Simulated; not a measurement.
## How far is PAW off for BN?

```
B N
1.0
     0.00000    1.80750    1.80750
     1.80750    0.00000    1.80750
     1.80750    1.80750    0.00000
B N
1 1
Direct
  0.00000 0.00000 0.00000
  0.75000 0.75000 0.75000
```

Atom numbers follow the list: B1, N2.

The cell is COD entry 9008834, as deposited and not checked against the literature; nothing was relaxed.

Levels of theory: DFT, PBE, PAW with the program's default frozen-core files, scalar-relativistic; DFT, PBE, all-electron PAW with datasets made for the crystal, scalar-relativistic; DFT, PBE, all-electron LAPW, scalar-relativistic.

For PAW: a Γ-centred 13×13×13 k mesh, Fermi–Dirac smearing of 0.03 eV, cutoff 420 eV, no spin polarisation. The crystal-made all-electron datasets (AE datasets) take a cutoff of 520 eV at this cell. LAPW targets a basis error of 1 meV/atom. The runs share mesh, smearing and spin set-up. Plane-wave (PAW) pressures include the program's estimate of the Pulay term.

Stress and pressure are positive in compression.

Levels count from the top of the valence band.

| quantity | PAW | AE datasets | LAPW |
| --- | --- | --- | --- |
| pressure (GPa) | 3.03 | 3.03 | 3.03 |
| band gap (eV) | 4.472 | 4.468 | 4.468 |
| highest filled level at L (eV) | -1.941 | -1.940 | -1.940 |
| lowest empty level at L (eV) | 10.138 | 10.150 | 10.150 |
| highest filled level at U (eV) | -4.077 | -4.076 | -4.076 |
| lowest empty level at U (eV) | 6.921 | 6.918 | 6.918 |
| highest filled level at Γ (eV) | 0.000 | 0.000 | 0.000 |
| lowest empty level at Γ (eV) | 8.831 | 8.828 | 8.828 |

Cost: 3 timed runs behind this (inputs of 2 atoms) needed 11 to 30 s of wall time each, on one thread of Intel Xeon Platinum 8259CL (Skylake/Cascade Lake), where recorded. Launch command of the longest: `dft run input.yaml --threads 1 --pin off --max-ram 2048MiB --backend cpu --events-out ev --progress --plain --runs-dir out`. Some hosts were shared, and the program was a development build.
